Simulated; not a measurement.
**Density of states of HfCo**

```cif
data_structure
_symmetry_space_group_name_H-M 'Pm-3m'
_symmetry_Int_Tables_number 221
_cell_length_a 3.1640
_cell_length_b 3.1640
_cell_length_c 3.1640
_cell_angle_alpha 90.000
_cell_angle_beta 90.000
_cell_angle_gamma 90.000
_cell_volume 31.67
loop_
_atom_site_label
_atom_site_type_symbol
_atom_site_symmetry_multiplicity
_atom_site_Wyckoff_symbol
_atom_site_fract_x
_atom_site_fract_y
_atom_site_fract_z
_atom_site_occupancy
Hf1 Hf 1 b 0.50000 0.50000 0.50000 1
Co1 Co 1 a 0.00000 0.00000 0.00000 1
```

The runs use the primitive cell with vectors (3.164, 0.000, 0.000), (0.000, 3.164, 0.000), (0.000, 0.000, 3.164) Å, to which the k mesh refers.

The cell is COD entry 1525530, as deposited and not checked against the literature; nothing was relaxed.

Other magnetic orders may lie lower; this is the state that the run reached.

No spin–orbit coupling, which matters for the heavy atoms here.

These are results of DFT, PBE, all-electron LAPW, scalar-relativistic, not measurements.

Settings: a Γ-centred 13×13×13 k mesh, Fermi–Dirac smearing of 0.08 eV, basis error target 0.5 meV/atom, spin-polarised from start moments Co2 2 μB, ending with a cell moment of 0.85 μB.

States per eV and cell, averaged over 0.4 eV, from -8.2 to 5.6 eV, with energies (bin centres) from the Fermi level; empty bins are left out. The partial columns, the largest 4 alone, are projections on Löwdin-orthogonalised atomic shells (those that the program's projection atoms carry: the occupied ones and, for some elements, an empty d or f shell; other empty shells have no column), summed over atoms of an element and both spins. Weights on diffuse s and p shells depend on that basis and aren't pure angular character.

```json
{"E (eV)": "-8.1", "spin-up": "0.01", "spin-down": "0.02", "Co 3d": "0.00", "Hf 5d": "0.00", "Hf 6s": "0.02", "Co 4s": "0.01"}
{"E (eV)": "-7.7", "spin-up": "0.05", "spin-down": "0.05", "Co 3d": "0.00", "Hf 5d": "0.00", "Hf 6s": "0.05", "Co 4s": "0.03"}
{"E (eV)": "-7.3", "spin-up": "0.07", "spin-down": "0.07", "Co 3d": "0.00", "Hf 5d": "0.00", "Hf 6s": "0.07", "Co 4s": "0.05"}
{"E (eV)": "-6.9", "spin-up": "0.09", "spin-down": "0.09", "Co 3d": "0.00", "Hf 5d": "0.01", "Hf 6s": "0.09", "Co 4s": "0.06"}
{"E (eV)": "-6.5", "spin-up": "0.11", "spin-down": "0.11", "Co 3d": "0.00", "Hf 5d": "0.01", "Hf 6s": "0.11", "Co 4s": "0.08"}
{"E (eV)": "-6.1", "spin-up": "0.13", "spin-down": "0.13", "Co 3d": "0.00", "Hf 5d": "0.03", "Hf 6s": "0.13", "Co 4s": "0.09"}
{"E (eV)": "-5.7", "spin-up": "0.16", "spin-down": "0.16", "Co 3d": "0.01", "Hf 5d": "0.05", "Hf 6s": "0.15", "Co 4s": "0.11"}
{"E (eV)": "-5.3", "spin-up": "0.21", "spin-down": "0.20", "Co 3d": "0.02", "Hf 5d": "0.08", "Hf 6s": "0.17", "Co 4s": "0.12"}
{"E (eV)": "-4.9", "spin-up": "0.36", "spin-down": "0.28", "Co 3d": "0.06", "Hf 5d": "0.18", "Hf 6s": "0.21", "Co 4s": "0.15"}
{"E (eV)": "-4.5", "spin-up": "0.65", "spin-down": "0.52", "Co 3d": "0.20", "Hf 5d": "0.48", "Hf 6s": "0.23", "Co 4s": "0.23"}
{"E (eV)": "-4.1", "spin-up": "0.63", "spin-down": "0.44", "Co 3d": "0.29", "Hf 5d": "0.47", "Hf 6s": "0.13", "Co 4s": "0.16"}
{"E (eV)": "-3.7", "spin-up": "1.59", "spin-down": "0.68", "Co 3d": "1.03", "Hf 5d": "0.83", "Hf 6s": "0.18", "Co 4s": "0.20"}
{"E (eV)": "-3.3", "spin-up": "1.21", "spin-down": "0.95", "Co 3d": "1.13", "Hf 5d": "0.72", "Hf 6s": "0.13", "Co 4s": "0.13"}
{"E (eV)": "-2.9", "spin-up": "1.43", "spin-down": "1.20", "Co 3d": "1.64", "Hf 5d": "0.78", "Hf 6s": "0.08", "Co 4s": "0.08"}
{"E (eV)": "-2.5", "spin-up": "2.34", "spin-down": "0.82", "Co 3d": "2.29", "Hf 5d": "0.78", "Hf 6s": "0.03", "Co 4s": "0.02"}
{"E (eV)": "-2.1", "spin-up": "3.93", "spin-down": "2.51", "Co 3d": "5.06", "Hf 5d": "1.15", "Hf 6s": "0.04", "Co 4s": "0.07"}
{"E (eV)": "-1.7", "spin-up": "1.73", "spin-down": "2.91", "Co 3d": "3.65", "Hf 5d": "0.71", "Hf 6s": "0.08", "Co 4s": "0.08"}
{"E (eV)": "-1.3", "spin-up": "0.45", "spin-down": "2.99", "Co 3d": "2.68", "Hf 5d": "0.48", "Hf 6s": "0.07", "Co 4s": "0.08"}
{"E (eV)": "-0.9", "spin-up": "0.77", "spin-down": "0.62", "Co 3d": "0.84", "Hf 5d": "0.31", "Hf 6s": "0.06", "Co 4s": "0.08"}
{"E (eV)": "-0.5", "spin-up": "0.77", "spin-down": "0.22", "Co 3d": "0.41", "Hf 5d": "0.38", "Hf 6s": "0.07", "Co 4s": "0.04"}
{"E (eV)": "-0.1", "spin-up": "0.83", "spin-down": "0.27", "Co 3d": "0.42", "Hf 5d": "0.52", "Hf 6s": "0.05", "Co 4s": "0.03"}
{"E (eV)": "0.3", "spin-up": "1.03", "spin-down": "1.71", "Co 3d": "1.48", "Hf 5d": "1.03", "Hf 6s": "0.05", "Co 4s": "0.07"}
{"E (eV)": "0.7", "spin-up": "1.38", "spin-down": "1.32", "Co 3d": "1.00", "Hf 5d": "1.42", "Hf 6s": "0.03", "Co 4s": "0.05"}
{"E (eV)": "1.1", "spin-up": "0.20", "spin-down": "1.48", "Co 3d": "0.64", "Hf 5d": "0.88", "Hf 6s": "0.01", "Co 4s": "0.04"}
{"E (eV)": "1.5", "spin-up": "1.05", "spin-down": "1.22", "Co 3d": "0.45", "Hf 5d": "1.54", "Hf 6s": "0.05", "Co 4s": "0.10"}
{"E (eV)": "1.9", "spin-up": "0.67", "spin-down": "0.86", "Co 3d": "0.23", "Hf 5d": "1.17", "Hf 6s": "0.05", "Co 4s": "0.03"}
{"E (eV)": "2.3", "spin-up": "0.62", "spin-down": "0.56", "Co 3d": "0.13", "Hf 5d": "0.94", "Hf 6s": "0.04", "Co 4s": "0.02"}
{"E (eV)": "2.7", "spin-up": "0.73", "spin-down": "0.76", "Co 3d": "0.15", "Hf 5d": "1.16", "Hf 6s": "0.08", "Co 4s": "0.03"}
{"E (eV)": "3.1", "spin-up": "0.55", "spin-down": "0.54", "Co 3d": "0.13", "Hf 5d": "0.79", "Hf 6s": "0.07", "Co 4s": "0.03"}
{"E (eV)": "3.5", "spin-up": "0.59", "spin-down": "0.56", "Co 3d": "0.15", "Hf 5d": "0.80", "Hf 6s": "0.08", "Co 4s": "0.03"}
{"E (eV)": "3.9", "spin-up": "0.77", "spin-down": "0.71", "Co 3d": "0.20", "Hf 5d": "1.08", "Hf 6s": "0.08", "Co 4s": "0.02"}
{"E (eV)": "4.3", "spin-up": "1.17", "spin-down": "1.26", "Co 3d": "0.31", "Hf 5d": "1.85", "Hf 6s": "0.07", "Co 4s": "0.03"}
{"E (eV)": "4.7", "spin-up": "0.70", "spin-down": "0.76", "Co 3d": "0.11", "Hf 5d": "1.11", "Hf 6s": "0.06", "Co 4s": "0.03"}
{"E (eV)": "5.1", "spin-up": "0.23", "spin-down": "0.25", "Co 3d": "0.04", "Hf 5d": "0.25", "Hf 6s": "0.04", "Co 4s": "0.03"}
{"E (eV)": "5.5", "spin-up": "0.13", "spin-down": "0.13", "Co 3d": "0.02", "Hf 5d": "0.08", "Hf 6s": "0.03", "Co 4s": "0.03"}
```

(1) Where is the centre of the filled Co 3d states between -14 eV and the top of the filled states?

## Answers

(1) -2.16 eV from the Fermi level.

Cost: the run behind this (2 atoms in its input) took 1.7 min (wall time) on one thread (processor not recorded). The program was a development build.
